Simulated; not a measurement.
**Cu3Pt: the effect of functional**

Crystal: Cu3Pt.

```xyz
4
Lattice="3.7588 0.0000 0.0000 0.0000 3.7588 0.0000 0.0000 0.0000 3.7588" Properties=species:S:1:pos:R:3 pbc="T T T"
Pt    0.0000    0.0000    0.0000
Cu    1.8794    1.8794    0.0000
Cu    1.8794    0.0000    1.8794
Cu    0.0000    1.8794    1.8794
```

The cell isn't the ideal one: volume scaled by 1.04.

Alike in all runs:

* Program: an electronic-structure code
* Task: single point
* Potentials or basis: built-in PAW
* k mesh: 7 × 7 × 7
* Occupations: fermi-dirac, width 0.05 eV
* Spin: no spin polarisation

```tsv
functional	cutoff	pressure (GPa)
LDA	420 eV (not typed: the program's choice for these potentials)	?
PBEsol	420 eV (not typed: the program's choice for these potentials)	-12.0
r2SCAN	500 eV (not typed: the program's choice for these potentials)	-9.6
```

Task: What does the run with functional LDA give?

Result: Pressure -17.4 GPa.

Caveats: the PAW data sets come from PBE, with cores solved anew for the run's functional, which leaves a small shift of forces and pressure.

Runs at the PBE level aren't shown here.

Wall time of the runs with 4 atoms in the input: PBEsol single point, 4.2 s; LDA single point, 4.4 s; r2SCAN single point, 5.5 s. They ran on one thread of Intel Xeon at 2.3 GHz. The times give a sense of scale, and aren't a controlled comparison. The hosts were shared, so the times are rough. The program was a development build.
